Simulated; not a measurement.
**17O NMR of the central transition in SnO2**

Cell: a computed structure from the Materials Project (it need not be an observed phase), atoms as given.

Space group Pnnm (No. 58); a = 4.7880, b = 4.8666, c = 3.2409 Å.

```csv
site,Wyckoff,site symmetry,x,y,z
Sn,2a,..2/m,0.5000,0.5000,0.5000
O,4g,..m,0.2919,0.3210,0.0000
```

One atom of each set is listed.

Level of theory: DFT, PBE, plane waves and PAW, scalar-relativistic, 420 eV cutoff, Γ-centred 7×7×10 k-points, Fermi–Dirac smearing 0.01 eV.

17O has I = 5/2 and Q = -25.58 mb (Pyykkö 2018); at 21.1 T its Larmor frequency is ν₀ = 121.8 MHz. Only the quadrupole interaction is simulated: positions count from each site's isotropic chemical shift, and J coupling is left out, as are shift anisotropy and dipolar coupling, which fast spinning averages.

(1) Simulate the second-order pattern (fast magic-angle spinning, Gaussian broadening 0.1 kHz) of site O (3 Sn at 2.09–2.10 Å).

Results:

(1) The calculation gives C_Q = 6.94 MHz and η = 0.13, so ν_Q = 1.04 MHz and the centre of gravity lies at -19.6 ppm (-2.39 kHz).

```tsv
offset (kHz)	height
-6.209	0
-6.019	1
-5.829	6
-5.639	6
-5.449	6
-5.259	6
-5.069	6
-4.878	7
-4.688	7
-4.498	7
-4.308	7
-4.118	8
-3.928	29
-3.738	57
-3.548	84
-3.358	61
-3.168	51
-2.978	46
-2.788	44
-2.597	43
-2.407	43
-2.217	43
-2.027	45
-1.837	47
-1.647	51
-1.457	57
-1.267	71
-1.077	100
-0.887	73
-0.697	47
-0.507	1
-0.316	0
```

At O V_zz stands upright on the plane through its three neighbours (within 1°).

Without spin–orbit coupling (the program notes it for Sn) the gradients can shift by some per cent, and by up to a factor of two, as the program warns.

The run behind this (6 atoms in its input) took 33 s on one thread of Arm Neoverse N1, with a peak memory of 0.48 GiB. Command: `dft run input.yaml --threads 1 --pin off --max-ram 3072MiB --backend cpu --events-out ev --progress --plain --runs-dir out`. The host was shared, and the program was a development build.
